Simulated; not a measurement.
Runs of the program on LaP. It takes space group Fm-3m (No. 225, cubic). Conventional cell: a = 6.025 Å, b = 6.025 Å, c = 6.025 Å, α = 90.00°, β = 90.00°, γ = 90.00°. La (site symmetry m-3m) is surrounded by 6 P at 3.01 Å. Around P (site symmetry m-3m) lie 6 La at 3.01 Å.

```csv
task,level,potentials or basis,cell,k mesh,cutoff (eV),smearing,basis error allowed,mesh quality,pressure (GPa),relaxed volume (Å³/atom)
single point,PBE,"all-electron LAPW, scalar-relativistic",as given,8 × 8 × 8,152,gaussian 0.024 eV,0.001 eV/atom,not flagged,1.1,-
relaxation of cell and atoms,BLYP+D4,"all-electron LAPW, scalar-relativistic",relaxed,8 × 8 × 8,-,fermi-dirac 0.05 eV,0.001 eV/atom,not flagged,0.0,27.70
band structure,PBEsol,"all-electron LAPW, scalar-relativistic",as given,8 × 8 × 8,152,fermi-dirac 0.05 eV,0.001 eV/atom,not flagged,-1.7,-
single point,PBE,"all-electron LAPW, scalar-relativistic",as given,8 × 8 × 8,152,gaussian 0.025 eV,0.001 eV/atom,not flagged,1.1,-
band structure,PBEsol,all-electron PAW datasets made for the crystal,as given,8 × 8 × 8,260,fermi-dirac 0.05 eV,-,not flagged,-1.7,-
band structure,PBEsol,"all-electron LAPW, inner shells corrected to Dirac's equation",as given,8 × 8 × 8,152,fermi-dirac 0.05 eV,0.001 eV/atom,not flagged,-1.7,-
band structure,PBEsol,"all-electron LAPW, non-relativistic",as given,8 × 8 × 8,149,fermi-dirac 0.05 eV,0.001 eV/atom,not flagged,-0.4,-
relaxation of cell and atoms,PBEsol+D4,"all-electron LAPW, scalar-relativistic",relaxed,8 × 8 × 8,-,fermi-dirac 0.05 eV,0.001 eV/atom,not flagged,0.0,26.28
single point,PBE,"all-electron LAPW, scalar-relativistic",as given,3 × 3 × 3,129,fermi-dirac 0.04 eV,0.004 eV/atom,coarse,(a),-
single point,PBE,"all-electron LAPW, scalar-relativistic",as given,8 × 8 × 8,152,gaussian 0.015 eV,0.001 eV/atom,not flagged,1.1,-
```

Alike in all rows: no spin polarisation.

Question: Fill in the values left out.

Answer: (a) 2.2.

Caveats: some runs use coarse meshes; relativity is left out, which matters for the heavier elements (some runs).

The runs don't all hold the same shells in valence.

Wall time of the runs with 2 atoms in the input: PBE single point (4 runs), 0.91 to 3 s each; PBEsol band structure (4 runs), 5.2 to 5.9 s each; BLYP+D4 cell relaxation, 9 s; PBEsol+D4 cell relaxation, 11 s. They ran on 2 threads of Arm Neoverse V1. Launch command: `dft run input.yaml --threads 2 --pin off --max-ram 6144MiB --backend cpu --events-out ev --progress --plain --runs-dir out`. This isn't a like-for-like benchmark. The hosts were shared, and the program was a development build.
